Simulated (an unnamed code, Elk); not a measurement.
unnamed-code LAPW against Elk on CdS

```
Cd S
1.0
     0.00000    2.94295    2.94295
     2.94295    0.00000    2.94295
     2.94295    2.94295    0.00000
Cd S
1 1
Cartesian
  0.0000 0.0000 0.0000
  4.4144 4.4144 4.4144
```

Atom numbers follow the list: Cd1, S2.

Structure from Materials Project entry mp-2469 (possibly hypothetical), not relaxed further.

Methods: DFT, PBE, all-electron LAPW, scalar-relativistic (unnamed code); DFT, PBE, all-electron APW+lo, Dirac cores, scalar-relativistic bands (Elk 11.2.3 with local patches).

For LAPW: a Γ-centred 7×7×7 k mesh, Fermi–Dirac smearing of 0.02 eV, basis error target 0.5 meV/atom, no spin polarisation. Elk uses a Γ-centred 7×7×7 k mesh, Fermi–Dirac smearing of 0.0272 eV, R·Kmax = 8 on the mean sphere radius, lmax = 10; local orbitals for empty d or f shells were added to the species files.

Levels are in eV from the valence-band top of each run, named by the unnamed code's filling and matched by band index.

**Question.** Give the gap or its absence and band levels at some symmetry points as each program finds them.

**Answer.** Gap: 1.09 eV, direct at Γ.
```csv
quantity,unnamed code,Elk,difference
band gap (eV),1.087,1.082,-0.005
"third level below zero at U (-0.375, -0.375, 0.250)",-3.800,-3.803,-0.003
"highest filled level at U (-0.375, -0.375, 0.250)",-1.449,-1.450,-0.001
"lowest empty level at U (-0.375, -0.375, 0.250)",4.239,4.240,+0.001
"lowest empty level at Γ (0.000, 0.000, 0.000)",1.087,1.082,-0.005
"third level below zero at K (-0.375, 0.000, 0.375)",-3.800,-3.803,-0.003
"highest filled level at K (-0.375, 0.000, 0.375)",-1.449,-1.450,-0.001
"lowest empty level at K (-0.375, 0.000, 0.375)",4.239,4.240,+0.001
```

**Question.** How closely do the listed levels (all under 8 eV) agree, and where least?

**Answer.** On average within 2 meV; the largest difference is 5 meV, for the lowest empty level at Γ (0.000, 0.000, 0.000). Mesh, smearing or basis can differ between the runs, so the differences give a measure of numerical error and don't rank the programs.

Wall-clock with 2 atoms in the input: unnamed code, 16 s on one thread (processor not recorded). Time covers all that its run computed. Some hosts were shared with other jobs. The unnamed code was a development build.
